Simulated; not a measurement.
# H2SO4, one structure, two calculations

Cell: a Materials Project structure (computed, not necessarily an observed phase).

Space group Cc (No. 9); a = 9.0245, b = 4.7733, c = 8.2190 Å, β = 112.69°.

| site | Wyckoff | site symmetry | x | y | z |
| --- | --- | --- | --- | --- | --- |
| H1 | 4a | 1 | 0.4542 | 0.9379 | 0.3952 |
| H3 | 4a | 1 | 0.7777 | 0.9413 | 0.0829 |
| S | 4a | 1 | 0.5082 | 0.5936 | 0.2529 |
| O7 | 4a | 1 | 0.4837 | 0.7871 | 0.1116 |
| O8 | 4a | 1 | 0.5098 | 0.7555 | 0.4218 |
| O11 | 4a | 1 | 0.8543 | 0.8970 | 0.2027 |
| O12 | 4a | 1 | 0.1450 | 0.9120 | 0.3196 |

One atom of each set is listed; the run and its k-mesh use a cell of 14 atoms with edges of 5.10, 5.10, 8.22 Å.

First run. Method: Kohn–Sham DFT, PBE, plane waves and PAW, scalar-relativistic, 420 eV cutoff, Γ-centred 5×5×3 k-points, Fermi–Dirac smearing 0.02 eV.

```
site  V_zz (10²¹ V/m²)     η
  H1              3.63  0.10
  H3              3.79  0.13
   S             -7.03  0.35
  O7             12.20  0.01
  O8             15.52  0.82
 O11             15.71  0.96
 O12             12.47  0.14
```

Second run. The same atoms and settings, except that the cutoff is 550 eV.

(1) What does the second run give?

## Answers

(1) 

```json
{"site": "H1", "V_zz": "3.59", "η": "0.10", "change of V_zz": "-0.04"}
{"site": "H3", "V_zz": "3.75", "η": "0.13", "change of V_zz": "-0.04"}
{"site": "S", "V_zz": "-7.04", "η": "0.35", "change of V_zz": "-0.01"}
{"site": "O7", "V_zz": "12.22", "η": "0.01", "change of V_zz": "+0.02"}
{"site": "O8", "V_zz": "15.55", "η": "0.82", "change of V_zz": "+0.03"}
{"site": "O11", "V_zz": "15.74", "η": "0.95", "change of V_zz": "+0.03"}
{"site": "O12", "V_zz": "12.48", "η": "0.14", "change of V_zz": "+0.01"}
```

The largest change of V_zz is on H1, from 3.63 to 3.59. In per cent, |V_zz| changes by -1 on H, 0 on S, 0 on O (all sites that start above 0.5).

The largest force is 0.4 eV/Å, so the atoms aren't at the calculated equilibrium and relaxing them would move these values.

Of two timed runs behind this (inputs of 14 atoms), the shorter needed 24 s of wall time and the longer 33 s, on one thread of Arm Neoverse V1. Launch command: `dft run input.yaml --threads 1 --pin off --max-ram 2560MiB --backend cpu --events-out ev --progress --plain --runs-dir out`. The hosts were shared, and the program was a development build.
